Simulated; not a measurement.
Zr$_{2}$Au, DFT, PBEsol, all-electron LAPW, scalar-relativistic, run on 1 thread of Arm Neoverse V1 on a shared host.

The cell comes from COD entry 1510330, which wasn't checked; take it as a given geometry. The listed cell was then made from it by scaling, straining or moving an atom.

Command: `dft run input.yaml --threads 1 --pin off --max-ram 4096MiB --backend cpu --events-out ev --progress --plain --runs-dir out`

```yaml
crystal:
  lattice:
    - [-1.6138891814, 1.6138891814, 5.672287771]
    - [1.6138891814, -1.6138891814, 5.672287771]
    - [1.6138891814, 1.6138891814, -5.672287771]
  atoms:
    - { symbol: Zr, position: [0.34, 0.34, 0.0] }
    - { symbol: Zr, position: [0.66, 0.66, 0.0] }
    - { symbol: Au, position: [0.0, 0.0, 0.0] }
kpoints:
  mp_grid: { grid: [17, 17, 17] }
  band_path:
    path:
      - [0.0, 0.0, 0.0]
      - [0.0, 0.0, 0.5]
      - [0.25, 0.25, 0.25]
      - [0.0, 0.5, 0.0]
      - [0.0, 0.0, 0.0]
      - [0.5, 0.5, -0.5]
      - [0.270238155, 0.729761845, -0.270238155]
      - [-0.270238155, 0.270238155, 0.270238155]
      - [0.0, 0.0, 0.0]
    npoints: 5
scf:
  occupations: { method: fermi_dirac, width: 0.05 }
hamiltonian:
  xc: pbesol
  pseudopotentials: { kind: all_electron, lapw: { basis_error: 0.0005 } }
output:
  forces: true
  stress: true
  eigenvalues: true
```

Q: How large is the problem that the program sets up?

A: 405 irreducible k-points, 487 plane waves at Γ, 60 bands.

Q: Estimate the wall time and the peak memory.

A: 8.3 min of wall time for 13 SCF iterations, with a peak of 2.5 GiB. Times on shared machines scatter by tens of per cent.
